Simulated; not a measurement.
# LaHg: how the settings move a relaxation

Aim: see which settings change the result for LaHg, by how much, and at what cost.

Method: reference: DFT, r2SCAN, PAW with the program's default frozen-core files, scalar-relativistic; relaxation of cell and atoms.

### Step 1. Starting point

Symmetry: Pm-3m, No. 221, cubic system. Conventional cell: a = 3.864 Å, b = 3.864 Å, c = 3.864 Å, α = 90.00°, β = 90.00°, γ = 90.00°. La (site symmetry m-3m) is surrounded by 8 Hg at 3.35 Å. Around Hg (site symmetry m-3m) lie 8 La at 3.35 Å.

Coordinates:

```cif
data_structure
_symmetry_space_group_name_H-M 'Pm-3m'
_symmetry_Int_Tables_number 221
_cell_length_a 3.8640
_cell_length_b 3.8640
_cell_length_c 3.8640
_cell_angle_alpha 90.000
_cell_angle_beta 90.000
_cell_angle_gamma 90.000
_cell_volume 57.69
loop_
_atom_site_label
_atom_site_type_symbol
_atom_site_symmetry_multiplicity
_atom_site_Wyckoff_symbol
_atom_site_fract_x
_atom_site_fract_y
_atom_site_fract_z
_atom_site_occupancy
La1 La 1 b 0.50000 0.50000 0.50000 1
Hg1 Hg 1 a 0.00000 0.00000 0.00000 1
```

### Step 2. Baseline

Input file input.yaml:

```yaml
crystal:
  lattice:
    - [3.864, 0.0, 0.0]
    - [0.0, 3.864, 0.0]
    - [0.0, 0.0, 3.864]
  atoms:
    - { symbol: La, position: [0.5, 0.5, 0.5] }
    - { symbol: Hg, position: [0.0, 0.0, 0.0] }
kpoints:
  mp_grid: { grid: [10, 10, 10] }
scf:
  occupations: { method: fermi_dirac, width: 0.05 }
hamiltonian:
  xc: r2scan
  pseudopotentials: { kind: paw }
relax:
  f_tol: 0.002
  max_steps: 80
  cell: {}
output:
  forces: true
  stress: true
  write_density: true
  write_potential: true
  elf: true
  volumetric_format: npy
```

Command:

```
> dft run input.yaml --threads 1 --pin off --max-ram 3072MiB --backend cpu --events-out ev --progress --plain --runs-dir out
```

### Step 3. Variant: mp_grid.grid [12, 12, 12], xc revpbe

input.yaml: that of step 2 with these lines changed.

```diff
@@ -9,3 +9,3 @@
 kpoints:
-  mp_grid: { grid: [10, 10, 10] }
+  mp_grid: { grid: [12, 12, 12] }
 scf:
@@ -13,3 +13,3 @@
 hamiltonian:
-  xc: r2scan
+  xc: revpbe
   pseudopotentials: { kind: paw }
@@ -22,5 +22 @@
   stress: true
-  write_density: true
-  write_potential: true
-  elf: true
-  volumetric_format: npy
```

Q: Predict the outcome of this session. Wanted: for each run, ending; energy change; pressure; gap; force.

The runs gave:

```
                                    run     ending   energy change  pressure (GPa)  gap (eV)  force (eV/Å)  cycles  time
                              reference  converged               -             0.0      0.00          0.00      24  38 s
1: mp_grid.grid [12, 12, 12], xc revpbe  converged  not comparable             0.0      0.00          0.00      26  26 s
```

Times don't compare one to one where runs were asked for different outputs or read a saved state (see the inputs); cycles may leave out searches for a lower state.

After a change of functional the difference of the totals has no physical meaning; the final volume goes from 59.35 to 61.68 Å³. The k-point mesh changed too.

Of two timed runs behind this (inputs of 2 atoms), the shorter needed 26 s of wall time and the longer 38 s, on one thread of Arm Neoverse V1. For example: r2SCAN relaxation, 38 s. The hosts were shared with other jobs. The program was a development build.
